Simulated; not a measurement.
CaC2:

```
CELL_PARAMETERS angstrom
-1.93430 1.93430 3.20211
1.93430 -1.93430 3.20211
1.93430 1.93430 -3.20211
ATOMIC_POSITIONS crystal
Ca 0.00000 0.00000 0.00000
C 0.40211 0.40211 0.00000
C 0.59789 0.59789 0.00000
```

The cell comes from a database or a generator and needn't be the stable form of this composition.

Base run:

| Quantity | Value |
| --- | --- |
| Program | unnamed code |
| Functional | PBE0 |
| Potentials or basis | built-in PAW |
| Cutoff | 420 eV |
| Density cutoff | 1680 eV |
| k mesh | 6 × 6 × 6 |
| Occupations | fixed |
| Spin | no spin polarisation |

Its results: band gap on the k mesh 3.35 eV, indirect (least direct gap 4.50 eV); largest force 0.434 eV/Å.

Q: The run is repeated on the same cell with these changes: functional from PBE0 to HSE06; level from pbe0 to hse06. What comes out?

A: Band gap on the k mesh 2.61 eV, indirect (least direct gap 3.75 eV); largest force 0.400 eV/Å.

Caveats: the PAW data sets come from PBE, with cores solved anew for the run's functional, which leaves a small shift of forces and pressure.

Not every run made on this cell is shown here.

Wall times with 3 atoms in the input: PBE0 band structure, 36 s; HSE06 band structure, 40 s. They ran on one NVIDIA H100 GPU, with 2 threads of AMD EPYC 7R13 (Zen 3). This isn't a like-for-like benchmark. The hosts were shared, and the program was a development build.
